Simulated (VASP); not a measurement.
Crystal: CrTe2.

```
Cr Te
1.0
     3.86326    0.00000    0.00000
    -1.93163    3.34568    0.00000
     0.00000    0.00000    6.19955
Cr Te
1 2
Direct
  0.00000 0.00000 0.50000
  0.33333 0.66667 0.25212
  0.66667 0.33333 0.74788
```

The cell is a database's computed one.

- Program: VASP 6.6.1
- Task: relaxation of cell and atoms
- Functional: PBEsol
- Dispersion: D3(BJ)
- Potentials or basis: VASP PAW PBE potentials, release 64 (Cr_pv, Te)
- Cutoff: 600 eV
- k mesh: 7 × 7 × 5
- Occupations: gaussian, width 0.02 eV
- Spin: collinear spin, ferromagnetic start
- Starting moments: [3.0, 0.0, 0.0] μB
- Hubbard terms: Cr d U = 3.7 eV

At the start: pressure -2.9 GPa; volume 26.71 Å³/atom.

Where does the relaxation end?

Over 14 steps the energy falls by 43.4 meV/atom and the volume is 24.01 Å³/atom (-10.1 %); space group P-3m1 (No. 164, to 0.05 Å); moment 2.74 μB per cell.

Step by step:
| step | energy change (eV) | largest force (eV/Å) | pressure (GPa) | volume (Å³) |
| --- | --- | --- | --- | --- |
| 1 | 0.0000 | 0.2569 | -2.87 | 80.13 |
| 2 | -0.0520 | 0.6909 | 0.80 | 74.71 |
| 3 | -0.0522 | 0.6645 | 0.56 | 75.02 |
| 4 | -0.0931 | 0.5012 | 0.55 | 73.64 |
| 5 | -0.1126 | 0.1513 | 1.63 | 69.60 |
| 6 | -0.1258 | 0.1683 | 1.01 | 71.30 |
| 7 | -0.1261 | 0.1330 | 1.09 | 71.08 |
| 8 | -0.1246 | 0.1124 | -1.26 | 73.39 |
| 9 | -0.1301 | 0.0176 | -0.03 | 72.13 |
| 10 | -0.1301 | 0.0198 | -0.01 | 72.11 |
| 11 | -0.1302 | 0.0127 | 0.00 | 72.06 |
| 12 | -0.1302 | 0.0047 | 0.02 | 72.01 |
| 13 | -0.1302 | 0.0011 | -0.02 | 72.05 |
| 14 | -0.1302 | 0.0023 | 0.00 | 72.03 |

Final structure:
```
Cr Te
1.0
     3.76275    0.00000    0.00000
    -1.88137    3.25863    0.00000
     0.00000    0.00000    5.87436
Cr Te
1 2
Direct
  0.00000 0.00000 0.50000
  0.33333 0.66667 0.23158
  0.66667 0.33333 0.76842
```

Caveat: the PAW data sets were made with another functional, which shifts forces and pressure a little; a cell with one magnetic atom can't hold antiferromagnetic order, which such compounds often take; the U is typed as a test and isn't derived for this compound.

Cost: the PBEsol+D3(BJ)+U cell relaxation behind this (3 atoms in its input) took 8.5 min on one MPI rank of Intel Xeon 6975P-C (Granite Rapids). Command: `mpirun -np 1 vasp_std > vasp.out`. The host was shared with other jobs, which can slow a run.
